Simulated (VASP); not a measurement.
# Ta2C (P-3m1) in VASP: a series of runs

Runs on Ta2C. Level: PBE. Tasks: single point.

All numbers are computed with VASP 6.6.1; they aren't measurements. Logs are shortened: lines on timing, memory, paths and dates and some standing lists are left out, and cuts for length are marked.

## 1. The crystal as given

The structure is trigonal, space group P-3m1 (No. 164). Conventional cell: a = 3.106 Å, b = 3.106 Å, c = 4.946 Å, α = 90.00°, β = 90.00°, γ = 120.00°. Ta (site symmetry 3m) is surrounded by 3 C at 2.18 Å. Around C (site symmetry -3m) lie 6 Ta at 2.18 Å.

## 2. Single point, PBE

INCAR reads:

```
ADDGRID = F ; ALGO = Normal
EDIFF = 1E-6 ; ENCUT = 400
GGA = PE ; ISIF = 2
ISMEAR = 0 ; LASPH = T
LCHARG = F ; LREAL = Auto
LWAVE = F ; NELM = 100
PREC = Accurate ; SIGMA = 0.15
```

KPOINTS reads:

```
k-points
0
Gamma
  6 6 3
```

POSCAR reads:

```
Ta2C
1.0
    3.1059000000      0.0000000000      0.0000000000
   -1.5529500000      2.6897883016      0.0000000000
    0.0000000000      0.0000000000      4.9464000000
Ta C
2 1
Direct
    0.6659420000      0.3523270000      0.7516750000
    0.3368170000      0.6397360000      0.2413060000
    0.0096560000      0.0175360000      0.0013920000
```

Potentials or basis: VASP PAW PBE potentials, release 64 (Ta_pv, C).

Launch:

```bash
cat potpaw_PBE.64/Ta_pv/POTCAR potpaw_PBE.64/C/POTCAR > POTCAR
mpirun -np 1 vasp_std > vasp.out
```

OUTCAR:

```text
EDIFF = 1E-6
   ENCUT = 400
   GGA = PE
   ISIF = 2
   ISMEAR = 0
   LASPH = T
   LREAL = Auto
   NELM = 100
   PREC = Accurate

 Found     56 irreducible k-points:

 Following reciprocal coordinates:
            Coordinates               Weight
  0.000000  0.000000  0.000000      1.000000
  0.166667  0.000000  0.000000      2.000000
  0.000000  0.166667  0.000000      2.000000
 -0.166667  0.166667  0.000000      2.000000
  0.333333  0.000000  0.000000      2.000000
  0.000000  0.333333  0.000000      2.000000
   k-points           NKPTS =     56   k-points in BZ     NKDIM =     56   number of bands    NBANDS=     17
   number of dos      NEDOS =    301   number of ions     NIONS =      3
   total plane-waves  NPLWV =  12800
   dimension x,y,z NGX =    20 NGY =   20 NGZ =   32
   dimension x,y,z NGXF=    40 NGYF=   40 NGZF=   64
   ions per type =               2   1
   NGX,Y,Z   is equivalent  to a cutoff of  10.71, 10.71, 10.76 a.u.
   NGXF,Y,Z  is equivalent  to a cutoff of  21.41, 21.41, 21.51 a.u.
 SYSTEM =  unknown system
   PREC   = accura    normal or accurate (medium, high low for compatibility)
   ISTART =      0    job   : 0-new  1-cont  2-samecut
   ICHARG =      2    charge: 1-file 2-atom 10-const
   ISPIN  =      1    spin polarized calculation?
   LNONCOLLINEAR =      F non collinear calculations
   LSORBIT =      F    spin-orbit coupling
   LASPH  =      T    aspherical Exc in radial PAW
   ENCUT  =  400.0 eV  29.40 Ry    5.42 a.u.   5.06  5.06  8.07*2*pi/ulx,y,z
   NELM   =    100;   NELMIN=  2; NELMDL= -5     # of ELM steps
   EDIFF  = 0.1E-05   stopping-criterion for ELM
   LREAL  =      T    real-space projection
   EDIFFG = 0.1E-04   stopping-criterion for IOM
   NSW    =      0    number of steps for IOM
   IBRION =     -1    ionic relax: 0-MD 1-quasi-New 2-CG
   NFREE  =      0    steps in history (QN), initial steepest desc. (CG)
   ISIF   =      2    stress and relaxation
   ISYM   =      2    0-nonsym 1-usesym 2-fastsym
   POTIM  = 0.5000    time-step for ionic-motion
   TEBEG  =    0.0;   TEEND  =   0.0 temperature during run
   PSTRESS=    0.0 pullay stress
   NELECT =      26.0000    total number of electrons
   NUPDOWN=      -1.0000    fix difference up-down
   EMIN   =  10.00;   EMAX   =-10.00  energy-range for DOS
   EFERMI =   0.00;   METHOD = LEGACY
   ISMEAR =     0;   SIGMA  =   0.15  broadening in eV -4-tet -1-fermi 0-gaus
   EFERMI_NEDOS =   21; number of points for ismear=-14 and -15
   IALGO  =     38    algorithm
   IMIX   =      4    mixing-type and parameters
     AMIX     =   0.40;   BMIX     =  1.00
     AMIX_MAG =   1.60;   BMIX_MAG =  1.00
  volume/ion in A,a.u.               =      13.77        92.95
  Fermi-wavevector in a.u.,A,eV,Ry     =   1.402817  2.650940 26.774843  1.967895
  Thomas-Fermi vector in A             =   2.525541
   LORBIT       =      0    0 simple, 1 ext, 2 COOP (PROOUT), +10 PAW based schemes
   GGA     = PE    functional components
   LHFCALC =     F    Hartree Fock is set to
   AEXX    =    0.0000 exact exchange contribution
   IVDW    =     0    specifies the selected vdW correction
   LEPSILON=     F    determine dielectric tensor
   LRPA    =     F    only Hartree local field effects (RPA)
 non-spin polarized calculation
 Gauss-broadening in eV      SIGMA  =   0.15
  energy-cutoff  :      400.00
  volume of cell :       41.32
 maximum number of plane-waves:       762
   NGX = 11   NGY = 11   NGZ = 17

 number of electron      26.0000000 magnetization

 Free energy of the ion-electron system (eV)
  ---------------------------------------------------
  ext. energy  EPLUGINS =         0.00000000
  ---------------------------------------------------
  free energy    TOTEN  =       -34.49521707 eV

  energy without entropy =      -34.48536085  energy(sigma->0) =      -34.49028896

 E-fermi :   6.4376     XC(G=0): -12.7453

 val. band max:        6.4372446514   @ k =   0.0000   0.5000   0.0000
 cond. band min:       6.4704283077   @ k =   0.5000  -0.1667  -0.3333
 fundamental gap:      0.0331836563
 Fermi energy:         6.4376180902

 k-point     1 :       0.0000    0.0000    0.0000
  band No.  band energies     occupation
      1     -28.3226      2.00000
      2     -27.6457      2.00000
      3     -27.6041      2.00000
      4     -27.5410      2.00000
      5     -27.4889      2.00000
      6     -27.4185      2.00000
[... 9 lines left out ...]
     16       8.0263      0.00000
     17       8.7107      0.00000

 k-point     2 :       0.1667    0.0000    0.0000
  band No.  band energies     occupation
      1     -28.2539      2.00000
      2     -27.7828      2.00000
      3     -27.6770      2.00000
      4     -27.6621      2.00000
      5     -27.5288      2.00000
      6     -27.4470      2.00000
[... 9 lines left out ...]
     16       7.9938      0.00000
     17       9.5323      0.00000

 k-point     3 :       0.0000    0.1667    0.0000
  band No.  band energies     occupation
      1     -28.2602      2.00000
      2     -27.7767      2.00000
      3     -27.6894      2.00000
      4     -27.6734      2.00000
      5     -27.5129      2.00000
      6     -27.4396      2.00000
[... 9 lines left out ...]
     16       7.9779      0.00000
     17       9.5220      0.00000

 k-point     4 :      -0.1667    0.1667    0.0000
  band No.  band energies     occupation
      1     -28.2478      2.00000
      2     -27.7917      2.00000
      3     -27.6685      2.00000
      4     -27.6442      2.00000
      5     -27.5422      2.00000
      6     -27.4552      2.00000
[... 9 lines left out ...]
     16       7.8244      0.00000
     17       9.8515      0.00000

 k-point     5 :       0.3333    0.0000    0.0000
  band No.  band energies     occupation
      1     -28.1317      2.00000
      2     -28.0594      2.00000
      3     -27.9155      2.00000
      4     -27.7728      2.00000
      5     -27.5768      2.00000
      6     -27.5308      2.00000
[... 9 lines left out ...]
     16       9.8355      0.00000
     17      10.4916      0.00000

 k-point     6 :       0.0000    0.3333    0.0000
  band No.  band energies     occupation
      1     -28.1493      2.00000
      2     -28.0733      2.00000
      3     -27.9255      2.00000
      4     -27.7795      2.00000
      5     -27.5612      2.00000
      6     -27.4998      2.00000
[... 9 lines left out ...]
     16       9.8792      0.00000
     17      10.5019      0.00000

 [... further k-points ...]

------------------------ aborting loop because EDIFF is reached ----------------------------------------

  FORCE on cell =-STRESS in cart. coord.  units (eV):
  Direction    XX          YY          ZZ          XY          YZ          ZX
  --------------------------------------------------------------------------------------
  -------------------------------------------------------------------------------------
  Total        1.4903756      2.4485655      2.2319485      0.1420712      1.5504486     -0.6533598
  in kB       57.7845209     94.9352501     86.5366258      5.5083541     60.1136566    -25.3319238
  external PRESSURE =      79.7521323 kB  Pullay stress =       0.0000000 kB

 VOLUME and BASIS-vectors are now :
 -----------------------------------------------------------------------------
  energy-cutoff  :      400.00
  volume of cell :       41.32
      direct lattice vectors                 reciprocal lattice vectors
     3.105900000  0.000000000  0.000000000     0.321967868  0.185888235  0.000000000
    -1.552950000  2.689788302  0.000000000     0.000000000  0.371776470  0.000000000
     0.000000000  0.000000000  4.946400000     0.000000000  0.000000000  0.202167233

 POSITION                                       TOTAL-FORCE (eV/Angst)
 -----------------------------------------------------------------------------------
      1.52120      0.94769      3.71809         0.451214     -0.088390     -1.380939
      0.05264      1.72075      1.19360        -0.531491      1.453643      1.992991
      0.00276      0.04717      0.00689         0.080278     -1.365252     -0.612052
 -----------------------------------------------------------------------------------
    total drift:                               -0.000821      0.000152      0.000079

  FREE ENERGIE OF THE ION-ELECTRON SYSTEM (eV)
  ---------------------------------------------------
  free  energy   TOTEN  =       -34.4952170682 eV

  energy  without entropy=      -34.4853608464  energy(sigma->0) =      -34.49028896
```

Run time: 49 s. Hardware: 1 thread of AMD EPYC 7R43 (Zen 3), shared host; peak memory 0.11 GiB.

The run converged, but some of its settings lie outside the range that counts as converged, so its numbers aren't taken as properties of the crystal.

Results:

```yaml
Free_energy: -34.4952 eV
Largest_force: 2.523 eV/Å
Band_gap_on_the_k_mesh: none (metal or under the smearing width)
```

Caveat: the k mesh is coarse (spacing up to 0.42 Å⁻¹), so the values aren't converged; the cutoff is under 1.25 times the usual one of these potentials, so pressure, stress and relaxed cells hold a basis-set (Pulay) error.

## 3. Single point, PBE

INCAR reads:

```
ADDGRID = F ; ALGO = Normal
EDIFF = 0.01 ; ENCUT = 400
GGA = PE ; ISIF = 2
ISMEAR = 0 ; LASPH = T
LCHARG = F ; LREAL = F
LWAVE = F ; NELM = 100
PREC = Accurate ; SIGMA = 0.15
```

KPOINTS is that of step 2.

POSCAR reads:

```
Ta2C
1.0
    3.1059000000      0.0000000000      0.0000000000
   -1.5529500000      2.6897883016      0.0000000000
    0.0000000000      0.0000000000      4.9464000000
Ta C
2 1
Direct
    0.6666666667      0.3333333333      0.7479900000
    0.3333333333      0.6666666667      0.2520100000
    0.0000000000      0.0000000000      0.0000000000
```

Potentials or basis: VASP PAW PBE potentials, release 64 (Ta_pv, C).

Launch:

```bash
cat potpaw_PBE.64/Ta_pv/POTCAR potpaw_PBE.64/C/POTCAR > POTCAR
mpirun -np 1 vasp_std > vasp.out
```

Run time: 7.3 s. Hardware: 1 thread of AMD EPYC 7R43 (Zen 3), shared host; peak memory 0.1 GiB.

These settings aren't checked as converged: the numbers below hold their error.

Results:

| Quantity | Value |
| --- | --- |
| Free energy | -34.6806 eV |
| Largest force | 0.474 eV/Å |
| Band gap on the k mesh | none (metal or under the smearing width) |

Caveat: the k mesh is coarse (spacing up to 0.42 Å⁻¹), so the values aren't converged; the cutoff is under 1.25 times the usual one of these potentials, so pressure, stress and relaxed cells hold a basis-set (Pulay) error.

## 4. Single point, PBE

INCAR is that of step 3.

KPOINTS is that of step 3.

POSCAR reads:

```
Ta2C
1.0
    3.1059000000      0.0000000000      0.0000000000
   -1.5529500000      2.6897883016      0.0000000000
    0.0000000000      0.0000000000      4.9464000000
Ta C
2 1
Direct
    0.6659420000      0.3523270000      0.7516750000
    0.3368170000      0.6397360000      0.2413060000
    0.0096560000      0.0175360000      0.0013920000
```

Launch:

```bash
cat potpaw_PBE.64/Ta_pv/POTCAR potpaw_PBE.64/C/POTCAR > POTCAR
mpirun -np 1 vasp_std > vasp.out
```

Wall time 17 s (1 thread of AMD EPYC 7R43 (Zen 3), shared host); peak memory 0.12 GiB.

These settings aren't checked as converged: the numbers below hold their error.

What came out:

```yaml
Free_energy: -34.4953 eV
Largest_force: 2.492 eV/Å
Band_gap_on_the_k_mesh: none (metal or under the smearing width)
```

Caveat: the k mesh is coarse (spacing up to 0.42 Å⁻¹), so the values aren't converged; the cutoff is under 1.25 times the usual one of these potentials, so pressure, stress and relaxed cells hold a basis-set (Pulay) error.

## 5. Single point, PBE

Edit INCAR of step 4 so:

```diff
@@ -1,3 +1,3 @@
 ADDGRID = F ; ALGO = Normal
-EDIFF = 0.01 ; ENCUT = 400
+EDIFF = 0.001 ; ENCUT = 400
 GGA = PE ; ISIF = 2
```

KPOINTS is that of step 4.

POSCAR reads:

```
Ta2C
1.0
    3.1059000000      0.0000000000      0.0000000000
   -1.5529500000      2.6897883016      0.0000000000
    0.0000000000      0.0000000000      4.9464000000
Ta C
2 1
Direct
    0.6666666667      0.3333333333      0.7479900000
    0.3333333333      0.6666666667      0.2520100000
    0.0000000000      0.0000000000      0.0000000000
```

Launch:

```bash
cat potpaw_PBE.64/Ta_pv/POTCAR potpaw_PBE.64/C/POTCAR > POTCAR
mpirun -np 1 vasp_std > vasp.out
```

Wall time 7.8 s (1 thread of AMD EPYC 7R43 (Zen 3), shared host); peak memory 0.1 GiB.

The run converged, but some of its settings lie outside the range that counts as converged, so its numbers aren't taken as properties of the crystal.

What came out:

```
Free energy            : -34.6805 eV
Largest force          : 0.439 eV/Å
Band gap on the k mesh : none (metal or under the smearing width)
```

Caveat: the k mesh is coarse (spacing up to 0.42 Å⁻¹), so the values aren't converged; the cutoff is under 1.25 times the usual one of these potentials, so pressure, stress and relaxed cells hold a basis-set (Pulay) error.

## 6. Single point, PBE

INCAR is that of step 5.

KPOINTS is that of step 5.

POSCAR reads:

```
Ta2C
1.0
    3.1059000000      0.0000000000      0.0000000000
   -1.5529500000      2.6897883016      0.0000000000
    0.0000000000      0.0000000000      4.9464000000
Ta C
2 1
Direct
    0.6659420000      0.3523270000      0.7516750000
    0.3368170000      0.6397360000      0.2413060000
    0.0096560000      0.0175360000      0.0013920000
```

Potentials or basis: VASP PAW PBE potentials, release 64 (Ta_pv, C).

Launch:

```bash
cat potpaw_PBE.64/Ta_pv/POTCAR potpaw_PBE.64/C/POTCAR > POTCAR
mpirun -np 1 vasp_std > vasp.out
```

Wall time 22 s (1 thread of AMD EPYC 7R43 (Zen 3), shared host); peak memory 0.12 GiB.

These settings aren't checked as converged: the numbers below hold their error.

What came out:

```
Free energy            : -34.4950 eV
Largest force          : 2.528 eV/Å
Band gap on the k mesh : none (metal or under the smearing width)
```

Caveat: the k mesh is coarse (spacing up to 0.42 Å⁻¹), so the values aren't converged; the cutoff is under 1.25 times the usual one of these potentials, so pressure, stress and relaxed cells hold a basis-set (Pulay) error.

## 7. The reference run

An earlier run on the cell as given: functional PBE; potentials or basis VASP PAW PBE potentials, release 64 (Ta_pv, C); cutoff 520 eV; k mesh 10 × 10 × 6; occupations fermi-dirac, width 0.05 eV; no spin polarisation.

- Pressure: 4.4 GPa
- Largest force: 0.235 eV/Å
- Band gap on the k mesh: none (metal or under the smearing width)
